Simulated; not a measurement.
Crystal: MnS.

```
Mn S
1.0
     0.00000    2.47346    2.47346
     2.47346    0.00000    2.47346
     2.47346    2.47346    0.00000
Mn S
1 1
Direct
  0.00000 0.00000 0.00000
  0.75000 0.75000 0.75000
```

The cell is a database's computed one.

Base run:

| Quantity | Value |
| --- | --- |
| Program | unnamed code |
| Functional | PBEsol |
| Potentials or basis | all-electron LAPW, scalar-relativistic |
| Cutoff | 344 eV |
| Density cutoff | 1375 eV |
| Basis error allowed | 0.001 eV/atom |
| k mesh | 9 × 9 × 9 |
| Occupations | fermi-dirac, width 0.05 eV |
| Spin | collinear spin, ferromagnetic start |
| Starting moments | [4.0, 0.0] μB |
| Hubbard terms | Mn d U = 2 eV |

Its results: band gap on the k mesh none (metal or under the smearing width); pressure 34.6 GPa; net moment 3.93 μB per cell; site moments Mn +3.58; S +0.04 μB.

The run is repeated on the same cell with these changes: hubbard terms from Mn d U = 2 eV to Mn d U = 4 eV. What comes out?

Band gap on the k mesh none (metal or under the smearing width); pressure 48.7 GPa; net moment 4.47 μB per cell; site moments Mn +4.01; S +0.06 μB.

Caveats: the magnetic state may not be the lowest; U is the effective U less J, on atomic orbitals that reach past the spheres; the pressure on the cell as given is tens of GPa; a cell with one magnetic atom can't hold antiferromagnetic order, which such compounds often take.

Not every run made on this cell is shown here.

Cost: of two timed runs behind this (inputs of 2 atoms), the shorter took 22 s of wall time and the longer 79 s, on 2 threads of Arm Neoverse V2. Launch command: `dft run input.yaml --threads 2 --pin off --max-ram 6144MiB --backend cpu --events-out ev --progress --plain --runs-dir out`. The hosts were shared with other jobs. The program was a development build.
